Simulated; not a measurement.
**How far is PAW off for ZrHg3?**

```xyz
4
Lattice="4.3652 0.0000 0.0000 0.0000 4.3652 0.0000 0.0000 0.0000 4.3652" Properties=species:S:1:pos:R:3 pbc="T T T"
Zr    0.0000    0.0000    0.0000
Hg    0.0000    2.1826    2.1826
Hg    2.1826    0.0000    2.1826
Hg    2.1826    2.1826    0.0000
```

Atom numbers follow the list: Zr1, Hg2, Hg3, Hg4.

The cell comes from COD entry 1522700, which wasn't checked; take it as a given geometry.

Spin–orbit coupling is left out, though it moves levels of the heavy atoms by tenths of an eV or more.

Methods: DFT, PBE, PAW with the program's default frozen-core files, scalar-relativistic; DFT, PBE, all-electron LAPW, scalar-relativistic.

For PAW: a Γ-centred 8×8×8 k mesh, Fermi–Dirac smearing of 0.05 eV, cutoff 420 eV, no spin polarisation. LAPW targets a basis error of 0.5 meV/atom. The runs share mesh, smearing and spin set-up. Plane-wave (PAW) pressures include the program's estimate of the Pulay term.

Stress and pressure are positive in compression.

Levels count from the Fermi level.

```csv
quantity,PAW,LAPW
pressure (GPa),5.42,5.41
highest filled level at M (eV),-2.955,-2.955
lowest empty level at M (eV),0.171,0.172
highest filled level at R (eV),-1.247,-1.247
lowest empty level at R (eV),2.250,2.251
highest filled level at Γ (eV),-0.898,-0.898
lowest empty level at Γ (eV),0.075,0.074
```

Of two timed runs behind this (inputs of 4 atoms), the shorter took 29 s of wall time and the longer 3.3 min, on one thread of Arm Neoverse V2. Launch command: `dft run input.yaml --threads 1 --pin off --max-ram 3072MiB --backend cpu --events-out ev --progress --plain --runs-dir out`. The hosts were shared, so the times are rough. The program was a development build.
